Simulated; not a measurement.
NbB2:

```
Nb B
1.0
     3.08600    0.00000    0.00000
    -1.54300    2.67255    0.00000
     0.00000    0.00000    3.30600
Nb B
1 2
Direct
  0.99811 0.99417 0.01043
  0.66036 0.33009 0.49481
  0.34040 0.65553 0.51806
```

The cell isn't the ideal one: atoms moved at random, drawn with an rms of 0.05 Å.

Below is the output of the program for this cell. Logs are shortened: lines on timing, memory, paths and dates and some standing lists are left out, and cuts for length are marked.

```text
Warning: RAYON_NUM_THREADS=2 ignored (pool sized by the plan → 2); use --threads N
Engine: dft, aarch64-unknown-linux-gnu
Pseudopotentials: kind: paw
Pseudopotential: Nb, paw, valence charge 13, recommended cutoff 420 eV (normal), Nb.paw
Pseudopotential: B, paw, valence charge 3, recommended cutoff 420 eV (normal), B.paw
Functional definition: PBE
  parameter kappa = 0.804
  parameter beta = 0.06672455060314922
  exchange = pbe_x(kappa = kappa, mu = beta*pi^2/3)
  correlation = pbe_c(beta = beta)
Crystal: 3 atoms, lattice volume = 27.266 Å³
Basis set: ecut = 420 eV, 551 PW (Γ), exchange–correlation on 48×48×48 points (8 copies of the dense FFT grid, shifted against one another)
Bands: 14, of which v1, the nominal top of the filled ones, is band 10 counted from 1 (9 counted from 0)
Symmetry: 1 space group operations
Space group: P1 (ITA 1), of the structure as read, at distance tolerance 3.0e-5 Å
k-points: 404 of 800 (time reversal used)
Non-local potential: Nb, projectors of the file, l = 0: 3, l = 1: 2, l = 2: 2, l = 3: 1
Non-local potential: B, projectors of the file, l = 0: 2, l = 1: 2, l = 2: 1
PAW form: soft (Blöchl's): semilocal exchange-correlation on the pseudo side does not see the compensation charge
PAW one-centre angular grid: Nb, 590 points (default); XC on 64 Gauss nodes
PAW one-centre angular grid: B, 110 points (default); XC on 64 Gauss nodes
Initial density: superposition of atomic densities (neutral atoms: chi_scale 0, normalization atom), corrected by the library's trained network
Initial wavefunctions: pseudopotential atomic-orbital guess
Functional: x = pbe(κ = 0.804, μ = 0.2195149727645171), c = pbe(β = 0.06672455060314922)
SCF iter   1: F=—  HF=-4866.255412 eV  |F-HF|=—  |Δ(HF+E_count)|=         —  Δρ=1.58e-3  dr2=2.53e-4  ethr=1.77e-3  ⟨swp⟩=5.8  Hψ=30574  notcnv=0
preconditioner: auto → none  [metal: Δε(μ)=0.006 eV  Ē_g=9.449 eV  σ=0.050 eV  W_gap=0.03  n_scr=8 (ndim 8)  ℏωp=23.6 eV  f_vac=0.000  D(μ)=1.03/eV (n_scr^D=8)  sad-step TF]
SCF iter   2: F=—  HF=-4866.255306 eV  |F-HF|=—  |Δ(HF+E_count)|=   1.06e-4  Δρ=9.16e-4  dr2=1.09e-4  ethr=1.33e-6  ⟨swp⟩=2.1  Hψ=10719  notcnv=0
SCF iter   3: F=—  HF=-4866.255340 eV  |F-HF|=—  |Δ(HF+E_count)|=   3.47e-5  Δρ=2.64e-4  dr2=1.23e-5  ethr=5.76e-7  ⟨swp⟩=2.0  Hψ=8828  notcnv=0
SCF iter   4: F=—  HF=-4866.255336 eV  |F-HF|=—  |Δ(HF+E_count)|=   4.72e-6  Δρ=8.66e-5  dr2=9.51e-7  ethr=6.45e-8  ⟨swp⟩=2.2  Hψ=9164  notcnv=0
SCF iter   5: F=—  HF=-4866.255336 eV  |F-HF|=—  |Δ(HF+E_count)|=   1.99e-7  Δρ=3.55e-5  dr2=1.89e-7  ethr=5.00e-9  ⟨swp⟩=2.0  Hψ=9448  notcnv=0
SCF iter   6: F=-4866.255335 eV  HF=-4866.255335 eV  |F-HF|=2.08e-8  |Δ(HF+E_count)|=   6.87e-8  Δρ=1.43e-5  dr2=2.80e-8  ethr=5.26e-10  ⟨swp⟩=7.4  Hψ=29214  notcnv=0
SCF 1 converged in 6 iterations: F = -4866.255335 eV  dr2 = 2.80e-8
  greatest PAW one-centre occupation: 0.998 electrons in one spin orbital (limit 2), on the Nb atom at site 0 (counted from 0), in its partial waves of l = 0
SCF converged after 6 iterations
Free energy (F): -4866.255335 eV
Harris-Foulkes:  -4866.255335 eV  (|F-HF|=2.08e-8)
Internal energy: -4866.246838 eV  (E = F + TS)
E sigma→0 (E₀):  -4866.251087 eV
Entropy (-TS):   -0.008497 eV (-2.832 meV/atom)
Fermi energy:    18.748173 eV
--- Per-component energies (eV) ---
  E_band       = -14.135851
  E_kinetic    = 499.269265
  E_local      = -699.157991  (includes V_loc(G=0)·N_el)
  E_nonlocal   = 140.695891
  E_hartree    = 225.728785
  E_xc         = -243.223001
  E_vxc        = -293.882205  (∫ρ·V_xc dr)
  E_paw        = -3230.417002  (= ΣΔE_a)
  E_vpaw       = -112.514856  (= ΣTr[D̂ρ^β])
  E_aug_tail   = 0.000004  (compensation charges beyond the density's cutoff)
  E_ewald      = -1559.142789
  E_smearing   = -0.008497  (= −TS)
  E_closure    = 0.000000  (closes the sum)
  Σ components = -4866.255335   (vs F -4866.255335, Δ=0.00e0)
--- Forces (eV/Å), atoms counted from 1 ---
  atom   1  Nb     0.10419710    -0.03954817    -0.20758744
  atom   2  B      0.67899243    -0.29850559     0.56809188
  atom   3  B     -0.78318721     0.33805327    -0.36048970
  max |Σ_I F_I| component: 1.47e-5 eV/Å
--- Stress (GPa, compression-positive) ---
        7.325468      -0.141934       0.097225
       -0.141934       7.075614      -0.028751
        0.097225      -0.028751       6.318332
  P = ⅓ Tr σ = 6.9065 GPa (69.065 kbar)
--- Band table (eV; the first three rows and the last of 404) ---
  k-point 0: bands = ["-36.9810", "-13.1825", "-12.7268", "-12.6928", "4.3805", "14.1883", "14.4132", "14.6075", "15.5815", "19.9796", "20.0770", "21.7272", "22.1396", "22.5984"]
  k-point 1: bands = ["-36.9776", "-13.2393", "-12.7223", "-12.6884", "4.6333", "13.5160", "14.3727", "14.7849", "16.3567", "19.0541", "19.3255", "21.1912", "21.5875", "23.1359"]
  k-point 2: bands = ["-36.9691", "-13.3737", "-12.7112", "-12.6780", "5.3212", "12.1143", "14.8843", "15.3134", "17.5637", "17.8454", "18.2164", "19.9382", "20.2985", "23.0976"]
  k-point 403: bands = ["-36.8641", "-13.4069", "-13.3723", "-12.8639", "7.4281", "10.3251", "12.4923", "12.7576", "15.4953", "20.8830", "21.7513", "22.4512", "23.8343", "24.0531"]
```

Q: What input gives this log?

A: Single point with PBE, no spin polarisation. The files as run (others can give the same):

input.yaml
```yaml
crystal:
  lattice:
    - [3.086, 0.0, 0.0]
    - [-1.543, 2.6725543961, 0.0]
    - [0.0, 0.0, 3.306]
  atoms:
    - { symbol: Nb, position: [-0.001893, -0.005831, 0.010435] }
    - { symbol: B, position: [0.660358, 0.330092, 0.494811] }
    - { symbol: B, position: [0.340396, 0.655526, 0.518055] }
hamiltonian:
  xc: pbe
  pseudopotentials: { kind: paw }
kpoints:
  mp_grid: { grid: [10, 10, 8] }
scf:
  occupations: { method: fermi_dirac, width: 0.05 }
output:
  forces: true
  stress: true
  eigenvalues: true
  write_density: true
  write_potential: true
  elf: true
  volumetric_format: npy
```

Potentials or basis: built-in PAW.
Launch:
```console
$ dft run input.yaml --threads 2 --pin off --max-ram 5120MiB --backend cpu --events-out ev --progress --plain --runs-dir out
```
